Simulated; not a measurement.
# ZnCu: a single-point run

Wanted: a converged single-point run for ZnCu, and a check of what comes out. The structure is shown as the input types it.

Method: DFT, PBE, PAW with other files of the program's library (level accurate), scalar-relativistic (as first typed).

1 further run of the same task is left out (it didn't finish). Runs told in other sessions of the task aren't counted.

**1. The starting structure**

It takes space group R3m (No. 160, trigonal). Conventional cell: a = 4.165 Å, b = 4.165 Å, c = 5.101 Å, α = 90.00°, β = 90.00°, γ = 120.00°. Around Zn (site symmetry 3m) lie 1 Cu at 1.63 Å. Around Cu (site symmetry 3m) lie 1 Zn at 1.63 Å.

Structure file:

```xyz
2
Lattice="2.9450 0.0000 0.0000 0.0000 2.9450 0.0000 0.0000 0.0000 2.9450" Properties=species:S:1:pos:R:3 pbc="T T T"
Zn    1.2074    1.2074    1.2074
Cu    0.2650    0.2650    0.2650
```

**2. Running it**

File input.yaml:

```yaml
crystal:
  lattice:
    - [2.945, 0.0, 0.0]
    - [0.0, 2.945, 0.0]
    - [0.0, 0.0, 2.945]
  atoms:
    - { symbol: Zn, position: [0.41, 0.41, 0.41] }
    - { symbol: Cu, position: [0.09, 0.09, 0.09] }
kpoints:
  mp_grid: { grid: [10, 10, 10] }
scf:
  occupations: { method: fermi_dirac, width: 0.05 }
  convergence: { dr2_threshold: 1.0e-14 }
  max_iter: 60
hamiltonian:
  xc: pbe
  pseudopotentials: { kind: paw, level: accurate }
output:
  forces: true
  stress: true
  eigenvalues: true
```

Started as:

```console
dft run input.yaml --threads 1 --pin off --max-ram 2048MiB --backend cpu --events-out ev --progress --plain --runs-dir out
```

**Question.** How will this run end, and is anything wrong with its input?

The run converged and reported no error. It gives a pressure of 91 GPa and a largest force of 25.3 eV/Å, which is large; a structure far from rest gives such values too, whatever the setting.

The suspect setting: scf.convergence.dr2_threshold is 1.0e-14. What could go wrong: threshold needlessly tight. Once met, so tight a threshold does no harm; it costs cycles.

Run again and compare: delete scf.convergence.dr2_threshold (the default then holds).

Cost: of two timed runs behind this (inputs of 2 atoms), the shorter needed 10 s of wall time and the longer 36 s, on one thread of Arm Neoverse V1. The hosts were shared, so the times are rough. The program was a development build.
